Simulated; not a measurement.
BPO₄ (I-4) under several functionals

Plane-wave DFT with scalar-relativistic PAW potentials. The same structure was relaxed (cell and atoms, symmetry kept) in separate runs at each level. No spin polarisation.

How do the levels LDA, PBE, PBEsol compare?

```tsv
level	cutoff (eV)	k mesh	V (Å³/atom)	a (Å)	c (Å)	gap (eV)	B0 (GPa)
LDA	420	8×8×8	10.264	4.313	6.622	7.45	54
PBEsol	420	8×8×8	10.638	4.376	6.667	7.33	–
PBE	420	8×8×8	11.006	4.437	6.708	7.26	56
```

The usual order of volumes, LDA < PBEsol < PBE, holds here (10.264, 10.638, 11.006 Å³/atom). As a rule LDA overbinds; PBEsol, built on the gradient expansion of slowly varying densities, lies between LDA and PBE; PBE's stronger gradient term for exchange weakens bonds. B0 goes from 53.9 to 55.6 GPa as the volume grows by 7.2 %; on one curve with B' = 3.1 the volume alone, B ∝ V^(−B'), would give 43.5 GPa, and the rest of the difference is the functional's own stiffness. Each gap belongs to its own cell, so it mixes the functional's effect with that of the volume; gaps are the least found on the k mesh or on a band path.

Timing: 17 of the runs behind this (inputs of 6 atoms) took 30 s to 2.1 min of wall time each (median 62 s), on 1 to 2 threads of Arm Neoverse V1 or Arm Neoverse V2. The hosts were shared with other jobs. The program was a development build.
